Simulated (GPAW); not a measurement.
InRh: single point with PBE

Crystal: InRh.

```
In Rh
1.0
     3.19600    0.00000    0.00000
     0.00000    3.19600    0.00000
     0.00000    0.00000    3.19600
In Rh
1 1
Direct
  0.50000 0.50000 0.50000
  0.00000 0.00000 0.00000
```

* Program: GPAW 26.7.0
* Task: single point
* Functional: PBE
* Potentials or basis: GPAW PAW data sets (gpaw-data 1.2.1)
* Cutoff: 600 eV
* Basis: pw
* k mesh: 8 × 8 × 8
* Occupations: fermi-dirac, width 0.05 eV
* Spin: no spin polarisation

```
Pressure               : 6.8 GPa
Band gap on the k mesh : none (metal or under the smearing width)
```

Levels at points of the mesh, in eV from the Fermi level:
```tsv
k point	band 10	band 11	band 12	band 13	band 14	band 15	band 16	band 17	band 18	band 19
(0.00, 0.00, 0.00)	-3.39	-3.39	-1.23	-1.23	-1.23	4.55	4.55	4.55	11.02	11.69
(0.50, 0.00, 0.00)	-6.20	-3.41	-2.63	-2.63	-1.34	0.03	10.13	10.73	10.73	11.71
(0.50, 0.50, 0.00)	-3.00	-2.35	-2.35	-1.79	-1.79	-0.54	2.93	3.66	9.97	11.71
(0.50, 0.50, 0.50)	-4.80	-4.80	-0.48	-0.48	0.28	4.30	4.30	4.30	5.65	5.65
```

Run time: 17 s on 1 thread of Arm Neoverse V1, with other jobs on the host, peak memory 0.16 GiB.
